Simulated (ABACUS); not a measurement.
The system is NiH.

```
Ni H
1.0
     0.00000    1.83867    1.83867
     1.83867    0.00000    1.83867
     1.83867    1.83867    0.00000
Ni H
1 1
Cartesian
  0.0000 0.0000 0.0000
  1.8387 1.8387 1.8387
```

The cell comes from a database or a generator and needn't be the stable form of this composition.

- Program: ABACUS 3.10.1
- Task: single point
- Functional: PBE
- Potentials or basis: PseudoDojo NC SR 0.4.1 PBE standard
- Cutoff: 1361 eV
- Density cutoff: 5442 eV
- Basis: DZP LCAO (the cutoffs set its grid)
- k mesh: 12 × 12 × 12
- Occupations: fermi-dirac, width 0.05 eV
- Spin: collinear spin, ferromagnetic start
- Starting moments: [1.0, 0.0] μB

On this cell: pressure 8.3 GPa; largest force zero by symmetry; net moment 0.00 μB per cell; band gap on the k mesh none (metal or under the smearing width).

The same run follows on a disturbed copy (atoms moved at random, drawn with an rms of 0.05 Å):

```
CELL_PARAMETERS angstrom
0.00000 1.83867 1.83867
1.83867 0.00000 1.83867
1.83867 1.83867 0.00000
ATOMIC_POSITIONS crystal
Ni 0.99075 0.02953 0.98220
H 0.50537 0.50208 0.48731
```

Problem. What does the disturbed cell give?

Solution. The energy (extrapolated to zero smearing) moves by +1.3 meV/atom; pressure 8.5 GPa; largest force 0.089 eV/Å; net moment 0.00 μB per cell; band gap on the k mesh none (metal or under the smearing width).

Forces in eV/Å, atoms in the order of the input:
```
Ni  -0.061  0.054 -0.034
H    0.061 -0.054  0.034
```

Stress tensor (GPa, compression positive):
```
 8.60  0.02 -0.01
 0.02  8.53  0.01
-0.01  0.01  8.39
```

Caveats: the atomic orbitals were generated for these runs and aren't a published set; the basis of atomic orbitals isn't converged, which shifts pressures, moduli and gaps.

Time and hardware: of two timed runs behind this (PBE single point; inputs of 2 atoms), the shorter took 16 s of wall time and the longer 39 s, on 4 MPI ranks of Intel Xeon at 2.6 GHz (Ice Lake). Launch command: `OMP_NUM_THREADS=1 mpirun -np 4 abacus > log`. The hosts were shared, so the times are rough.
